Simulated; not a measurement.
Wanted: the native input for a run.

```yaml
Task: relaxation of cell and atoms
Functional: LDA
Potentials_or_basis: built-in PAW
Cutoff: "420 eV (not typed: the program's choice for these potentials)"
k_mesh: 5 × 5 × 5
Occupations: fermi-dirac, width 0.05 eV
Spin: no spin polarisation
Target_pressure: 30 GPa
Target_pressure_GPa: 30
```

Crystal: SnO2.

```
Sn O
1.0
    -3.24890    3.41447    3.41402
     3.24890   -3.41447    3.41402
     3.24890    3.41447   -3.41402
Sn O
4 8
Direct
  0.50000 0.00000 0.00000
  0.50000 0.50000 0.50000
  0.00360 0.75360 0.25000
  0.99640 0.24640 0.75000
  0.80650 0.80377 0.49728
  0.80650 0.30922 0.00272
  0.30244 0.24594 0.05649
  0.68944 0.24594 0.44350
  0.31056 0.75406 0.55649
  0.19350 0.69078 0.99728
  0.69756 0.75406 0.94351
  0.19350 0.19623 0.50272
```

The cell is a database's computed one.

One way to write it, as run:

input.yaml

```yaml
crystal:
  lattice:
    - [-3.248897, 3.41447, 3.414021]
    - [3.248897, -3.41447, 3.414021]
    - [3.248897, 3.41447, -3.414021]
  atoms:
    - { symbol: Sn, position: [0.5, 0.0, 0.0] }
    - { symbol: Sn, position: [0.5, 0.5, 0.5] }
    - { symbol: Sn, position: [0.003599, 0.753599, 0.25] }
    - { symbol: Sn, position: [0.996401, 0.246401, 0.75] }
    - { symbol: O, position: [0.806496, 0.803774, 0.497278] }
    - { symbol: O, position: [0.806496, 0.309218, 0.002722] }
    - { symbol: O, position: [0.302435, 0.24594, 0.056495] }
    - { symbol: O, position: [0.689445, 0.24594, 0.443505] }
    - { symbol: O, position: [0.310555, 0.75406, 0.556495] }
    - { symbol: O, position: [0.193504, 0.690782, 0.997278] }
    - { symbol: O, position: [0.697565, 0.75406, 0.943505] }
    - { symbol: O, position: [0.193504, 0.196226, 0.502722] }
hamiltonian:
  xc: lda
  pseudopotentials: { kind: paw }
kpoints:
  mp_grid: { grid: [5, 5, 5] }
scf:
  occupations: { method: fermi_dirac, width: 0.05 }
output:
  forces: true
  stress: true
  eigenvalues: true
relax:
  f_tol: 0.01
  max_steps: 40
  cell: { stress_tol: 0.05, p_target: 30.0 }
```

Potentials or basis: built-in PAW.

The run is started by

```sh
$ dft run input.yaml --threads 4 --pin off --max-ram 11264MiB --backend cpu --events-out ev --progress --plain --runs-dir out
```

Results of the run:

```json
{"Relaxed volume": "10.61 Å³/atom", "Relaxed cell": "a = 5.489 Å, b = 5.489 Å, c = 5.489 Å, α = 110.61°, β = 108.90°, γ = 108.90°", "Space group after relaxing (to 0.05 Å)": "P4_2/mnm (No. 136)", "Energy change on relaxing (the enthalpy is what falls)": "+75.8 meV/atom", "Ionic steps": "8", "Pressure after relaxing": "30.0 GPa", "Band gap on the k mesh": "2.49 eV"}
```

Caveat: the volume moved by over 15 %; odd divisions of the mesh miss points on the zone boundary, where band edges often lie, so the gap on the mesh can be too wide; the plane-wave basis is chosen anew once the cell has moved, so the energies of steps on either side of that aren't comparable; the pressure holds a Pulay correction of +1.2 GPa for the finite cutoff; spin-orbit coupling is left out, which moves the levels of the heavy elements; the PAW data sets come from PBE, with cores solved anew for the run's functional, which leaves a small shift of forces and pressure.

It took 33 s on 4 threads of Arm Neoverse V2 (shared host), peak memory 0.64 GiB.
